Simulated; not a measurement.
Sensitivity of the gradients in LiMgVO4 to the input

Cell: a computed structure from the Materials Project (it need not be an observed phase), atoms as given.

Space group Cmcm (No. 63); a = 5.7139, b = 8.7143, c = 6.3233 Å.

| site | Wyckoff | site symmetry | x | y | z |
| --- | --- | --- | --- | --- | --- |
| Li | 4c | m2m | 0.5000 | 0.6627 | 0.7500 |
| Mg | 4b | 2/m.. | 0.5000 | 0.0000 | 0.5000 |
| V | 4c | m2m | 0.5000 | 0.3542 | 0.7500 |
| O7 | 8f | m.. | 0.5000 | 0.2399 | 0.9705 |
| O8 | 8g | ..m | 0.7542 | 0.0198 | 0.2500 |

One atom of each set is listed; the run and its k-mesh use a cell of 14 atoms with edges of 5.21, 5.21, 6.32 Å.

Reference run. Computed with an electronic-structure code: DFT, PBE, plane waves and PAW, scalar-relativistic, 420 eV cutoff, Γ-centred 5×5×4 k-points, Fermi–Dirac smearing 0.02 eV.

**Question.** The input is changed as follows: `total_charge`: not typed → 1. What happens to V_zz (10²¹ V/m²) and η?

**Answer.** 

```csv
site,V_zz reference,η reference,V_zz changed,η changed
Li,-0.16,0.20,-0.15,0.19
Mg,-0.47,0.53,-0.49,0.66
V,1.27,0.22,2.57,0.21
O7,1.77,0.09,3.71,0.81
O8,2.60,0.33,1.76,0.46
```

The largest change of V_zz along a kept axis is on V, from 1.27 to 2.57. The whole tensor moves most on O7, by 4.67 along its most changed direction. In per cent, |V_zz| changes by -32 on O (all sites that start above 2). On O7 the largest principal value lies along another axis in the second run, so the two V_zz can't be compared directly. The changed cell holds a charge of +1 on a uniform background, so it isn't the neutral crystal. It has an odd number of electrons and no spin polarisation, so the extra carrier is shared by both spins and spread out, where a real one carries spin and can localise. The gap no longer holds the Fermi energy in the changed run, so its gradients also hang on the k-mesh and the smearing. SCF iterations: 8 and 10.

On the reference run: The largest force is 0.8 eV/Å, so the atoms aren't at the calculated equilibrium and relaxing them would move these values. With these PAW files V_zz is typically within 2 to 3 % of all-electron values, but misses above 10 % occur on Li.

Run times: of two timed runs behind this (inputs of 14 atoms), the shorter took 23 s of wall time and the longer 28 s, on one thread of Arm Neoverse V1. Launch command: `dft run input.yaml --threads 1 --pin off --max-ram 2560MiB --backend cpu --events-out ev --progress --plain --runs-dir out`. The hosts were shared, and the program was a development build.
